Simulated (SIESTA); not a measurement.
**AlAs under changes of volume**

One of the cells (22.813 Å³/atom); the others are scaled copies at fixed shape and fractional positions:

```
As Al
1.0
     4.00239    0.00000    0.00000
    -2.00120    3.46617    0.00000
     0.00000    0.00000    6.57780
As Al
2 2
Direct
  0.66667 0.33333 0.87532
  0.33333 0.66667 0.37532
  0.66667 0.33333 0.50068
  0.33333 0.66667 0.00068
```

Measurements of this composition are mostly on another form, of space group No. 216.

```yaml
Program: SIESTA 5.4.2
Functional: PBEsol
Potentials_or_basis: PseudoDojo 0.4 standard (PBEsol files)
Basis: DZP (energy shift 0.003 Ry; two zetas on semicore shells)
Grid_cutoff: 500 Ry
Energy_shift: 0.003 Ry
k_mesh: 8 × 8 × 4
Occupations: fermi-dirac, width 0.05 eV
Spin: no spin polarisation
```

| volume (Å³/atom) | energy over the lowest point (meV/atom) | pressure (GPa) | gap on the mesh (eV) | largest force (eV/Å) |
| --- | --- | --- | --- | --- |
| 21.445 | 30.30 | 6.3 | 1.77 | 0.025 |
| 21.901 | 15.25 | 4.3 | 1.78 | 0.023 |
| 22.357 | 5.50 | 2.6 | 1.79 | 0.020 |
| 22.813 | ? | ? | ? | ? |
| 23.270 | 0.00 | -0.5 | 1.77 | 0.015 |
| 23.726 | 3.37 | -1.8 | 1.71 | 0.013 |
| 24.182 | 10.48 | -3.0 | 1.65 | 0.009 |

Q: What does the run at 22.813 Å³/atom give?

A: Energy over the lowest point 0.56 meV/atom; pressure 0.9 GPa; gap on the mesh 1.80 eV; largest force 0.017 eV/Å.

Worked out: A Birch-Murnaghan fit of order 3 (a polynomial in V^(-2/3)) to the other rows has its minimum at 23.10 Å³/atom with B0 = V·E''(V) = 73 GPa and B' = 3.7 at fixed shape and positions, which overstates the stiffness. It gives 0.55 meV/atom at 22.813 Å³/atom, against the run's 0.56, and -dE/dV = 0.9 GPa, against 0.9. A parabola through the other rows of the gap, of slope -0.988 eV per unit of ln V there, gives 1.78 eV, against the run's 1.80.

Energies are extrapolated to zero smearing.

Caveats: the basis of atomic orbitals isn't converged, which shifts pressures, moduli and gaps.

A mesh can miss the band edges. Spin-orbit coupling on As is left out.

Time and hardware: 7 timed runs behind this (PBEsol single point; inputs of 4 atoms) took 56 to 64 s of wall time each (median 60 s), on one thread of Arm Neoverse V2. Launch command of the longest: `siesta < AlAs.fdf > AlAs.out 2>&1`. The hosts were shared with other jobs, which can slow a run.
